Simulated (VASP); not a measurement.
Wanted: the native input for a VASP 6.6.1 run.

* Task: single point
* Functional: revPBE
* Potentials or basis: VASP PAW PBE potentials, release 64 (Sc_sv, Al)
* Cutoff: 520 eV
* k mesh: 4 × 4 × 4
* Occupations: gaussian, width 0.15 eV
* Spin: no spin polarisation
* Dipole correction: no
* Further INCAR settings: ALGO = Normal; EDIFF = 1e-06; NBANDS = 14

The structure of ScAl lies in POSCAR:

```
ScAl
1.0
    3.3703500000      0.0000000000      0.0000000000
    0.0000000000      3.3703500000      0.0000000000
    0.0000000000      0.0000000000      3.3703500000
Sc Al
1 1
Direct
    0.5000000000      0.5000000000      0.5000000000
    0.0000000000      0.0000000000      0.0000000000
```

The cell comes from a database or a generator and needn't be the stable form of this composition.

These files were run (other wordings do the same):

INCAR

```
ALGO = Normal ; EDIFF = 1E-6
ENCUT = 520 ; GGA = RE
ISIF = 2 ; ISMEAR = 0
LASPH = T ; LCHARG = F
LREAL = F ; LWAVE = F
NBANDS = 14 ; NELM = 60
PREC = Accurate ; SIGMA = 0.15
```

KPOINTS

```
k-points
0
Gamma
  4 4 4
```

Potentials or basis: VASP PAW PBE potentials, release 64 (Sc_sv, Al).

Launch:

```bash
$ cat potpaw_PBE.64/Sc_sv/POTCAR potpaw_PBE.64/Al/POTCAR > POTCAR
$ mpirun -np 1 vasp_std > vasp.out
```

It gave:

The pressure is 2.6 GPa. The band gap on the k mesh is none (metal or under the smearing width).

Caveat: the k mesh is coarse (spacing up to 0.47 Å⁻¹), so the values aren't converged; the PAW data sets were made with another functional, which shifts forces and pressure a little.

Run time: 14 s on 1 thread of Intel(R) Xeon(R) Platinum 8259CL CPU @ 2.50GHz (Skylake/Cascade Lake), with other jobs on the host, peak memory 0.15 GiB.
